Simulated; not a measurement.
The system is MnCoGe.

```
Ge Co Mn
1.0
     4.09114    0.00000    0.00000
    -2.04557    3.54303    0.00000
     0.00000    0.00000    5.14388
Ge Co Mn
2 2 2
Direct
  0.33333 0.66667 0.25000
  0.66667 0.33333 0.75000
  0.66667 0.33333 0.25000
  0.33333 0.66667 0.75000
  0.00000 0.00000 0.50000
  0.00000 0.00000 0.00000
```

The cell is a database's computed one.

Base run:

- Program: an electronic-structure code
- Functional: PBEsol
- Potentials or basis: built-in PAW
- Cutoff: 420 eV (not typed: the program's choice for these potentials)
- k mesh: 6 × 6 × 5
- Occupations: fermi-dirac, width 0.05 eV
- Spin: collinear spin, ferromagnetic start
- Starting moments: [0.0, 0.0, 3.0, 3.0, 6.0, 6.0] μB
- Fixed moment: 18 μB

Its results: pressure 58.9 GPa; site moments Ge +0.48; Co +2.73; Mn +4.41 μB.

Task: The run is repeated on the same cell with these changes: fixed moment from 18 μB to 24 μB; moments at the start from [0.0, 0.0, 3.0, 3.0, 6.0, 6.0] to [0.0, 0.0, 4.0, 4.0, 8.0, 8.0]. What comes out?

Result: Pressure 115.4 GPa; site moments Ge +0.81; Co +3.56; Mn +4.98 μB.

Caveats: the pressure on the cell as given is tens of GPa; the total moment is fixed, so each spin has its own Fermi level; the PAW data sets come from PBE, with cores solved anew for the run's functional, which leaves a small shift of forces and pressure; the thresholds are loose for stress.

Time and hardware: of two timed runs behind this (PBEsol single point; inputs of 6 atoms), the shorter needed 10 s of wall time and the longer 12 s, on 2 threads of Arm Neoverse V1. Launch command: `dft run input.yaml --threads 2 --pin off --max-ram 5632MiB --backend cpu --events-out ev --progress --plain --runs-dir out`. The hosts were shared with other jobs. The program was a development build.
